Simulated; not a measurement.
YbAl2Ge2: Yb interstitial

Level of theory: PBEsol, collinear spin, scalar-relativistic; plane waves to 420 eV (PAW set soft_2), k-mesh 3×3×3.

The relaxed host crystal (no gap at this level of theory):

```
Yb Al Ge
1.0
     4.17696    0.00000    0.00000
    -2.08848    3.61735    0.00000
     0.00000    0.00000    6.71695
Yb Al Ge
1 2 2
Direct
  0.00000 0.00000 0.00000
  0.33333 0.66667 0.63795
  0.66667 0.33333 0.36205
  0.33333 0.66667 0.24950
  0.66667 0.33333 0.75050
```

Supercell of 20 atoms, rows of the matrix [[1,0,1],[1,0,-1],[0,2,0]] times the cell vectors; Yb interstitial at (0.000, 0.000, 0.500) in fractions of the cell above. Atoms are relaxed at the host's cell, from a start shaken by 0.05 Å near the defect.

**Question.** How does the lattice relax around the defect?

**Answer.** Distances from the added Yb (Å), by shell of the perfect crystal:

| shell | perfect crystal | relaxed, charge 0 |
| --- | --- | --- |
| 6 Al | 2.58 | 2.79 |
| 6 Ge | 2.94 | 2.92 (2.89 to 2.93) |

```
charge  moment of the cell (μB)  gap of the cell on the mesh (eV)
     0                     0.00                              0.00
```

No formation energy is given, since most atoms moved, so the host may distort by itself.

Caveats: 4f shell without a U, which puts 4f levels too near the Fermi level; a moment set at the start was lost; open f or d shells may hold a state above the lowest; most atoms moved far, the host may distort by itself; small supercell, so energies and levels can be off by tenths of an eV; one random start near the defect, so other minima are possible.

Wall times, where recorded: PBEsol single point (20 atoms), 6.6 s; PBEsol cell relaxation (5 atoms), 12 s; PBEsol relaxation (21 atoms), 6.3 min. They ran on 8 threads of Arm Neoverse V2. Launch command: `dft run input.yaml --threads 8 --pin off --max-ram 14336MiB --backend cpu --events-out ev --progress --plain --runs-dir out`. The times give a sense of scale, and aren't a controlled comparison. The machines were shared with other jobs. The program was a development build.
